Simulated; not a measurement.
Si2W: the effect of functional

Si2W:

```
W Si
1.0
    -1.60690    1.60690    3.91495
     1.60690   -1.60690    3.91495
     1.60690    1.60690   -3.91495
W Si
1 2
Direct
  0.00000 0.00000 0.00000
  0.66530 0.66530 0.00000
  0.33470 0.33470 0.00000
```

Alike in all runs:

```yaml
Program: an electronic-structure code
Task: band structure
Potentials_or_basis: all-electron LAPW, scalar-relativistic
Cutoff: 218 eV (chosen from the basis error)
Basis_error_allowed: 0.002 eV/atom
k_mesh: 12 × 12 × 12
Occupations: fermi-dirac, width 0.05 eV
Spin: no spin polarisation
```

Problem. One run gave: pressure -2.0 GPa; largest force 0.02 eV/Å. Which functional did it use?
A. r2SCAN
B. PBEsol
C. LDA

Solution. B.

| functional | pressure (GPa) | largest force (eV/Å) |
| --- | --- | --- |
| PBEsol | -2.0 | 0.02 |
| LDA | -5.8 | 0.05 |
| r2SCAN | -1.3 | 0.02 |

Timing: 3 timed runs behind this (inputs of 3 atoms) needed 16 to 20 s of wall time each, on 2 threads of Intel Xeon 6975P-C (Granite Rapids). The hosts were shared with other jobs. The program was a development build.
